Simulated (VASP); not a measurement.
**YSb: band structure with LAK**

The system is YSb.

```
CELL_PARAMETERS angstrom
0.00000 3.09500 3.09500
3.09500 0.00000 3.09500
3.09500 3.09500 0.00000
ATOMIC_POSITIONS crystal
Sb 0.00000 0.00000 0.00000
Y 0.50000 0.50000 0.50000
```

* Program: VASP 6.6.1
* Task: band structure
* Functional: LAK
* Potentials or basis: VASP PAW PBE potentials, release 64 (Sb, Y_sv)
* Cutoff: 520 eV
* k mesh: 8 × 8 × 8
* Occupations: fermi-dirac, width 0.05 eV
* Spin: no spin polarisation
* Further INCAR settings: ALGO = Normal; EDIFF = 1e-06; NBANDS = 15

```
Pressure                : 3.1 GPa
Band gap along the path : none (metal or under the smearing width)
```

Levels at the corners of the path, in eV from the Fermi level:
```tsv
point	band 5	band 6	band 7	band 8	band 9	band 10	band 11	band 12
Γ	-10.23	0.71	0.71	0.71	1.33	1.33	1.33	1.84
X	-9.00	-3.09	-0.86	-0.86	-0.23	2.71	3.39	3.97
X	-9.00	-3.09	-0.86	-0.86	-0.23	2.71	3.39	3.97
W	-8.77	-2.55	-2.55	-2.34	2.64	2.64	3.09	3.97
W	-8.77	-2.55	-2.55	-2.34	2.64	2.64	3.09	3.97
K	-8.81	-2.84	-2.77	-1.46	1.32	3.52	3.86	3.96
K	-8.81	-2.84	-2.77	-1.46	1.32	3.52	3.86	3.96
Γ	-10.23	0.71	0.71	0.71	1.33	1.33	1.33	1.84
Γ	-10.23	0.71	0.71	0.71	1.33	1.33	1.33	1.84
L	-8.69	-4.33	-1.90	-1.90	3.26	3.26	3.59	3.81
L	-8.69	-4.33	-1.90	-1.90	3.26	3.26	3.59	3.81
U	-8.81	-2.84	-2.77	-1.46	1.32	3.52	3.86	3.96
U	-8.81	-2.84	-2.77	-1.46	1.32	3.52	3.86	3.96
W	-8.77	-2.55	-2.55	-2.34	2.64	2.64	3.09	3.97
W	-8.77	-2.55	-2.55	-2.34	2.64	2.64	3.09	3.97
L	-8.69	-4.33	-1.90	-1.90	3.26	3.26	3.59	3.81
L	-8.69	-4.33	-1.90	-1.90	3.26	3.26	3.59	3.81
K	-8.81	-2.84	-2.77	-1.46	1.32	3.52	3.86	3.96
U	-8.81	-2.84	-2.77	-1.46	1.32	3.52	3.86	3.96
X	-9.00	-3.09	-0.86	-0.86	-0.23	2.71	3.39	3.97
```

It took 8.5 min on 1 thread of Intel(R) Xeon(R) Platinum 8259CL CPU @ 2.50GHz (Skylake/Cascade Lake), on a shared host, peak memory 0.24 GiB.

Caveat: the PAW data sets were made with another functional, which shifts forces and pressure a little; spin-orbit coupling is left out, which moves the levels of the heavy elements.
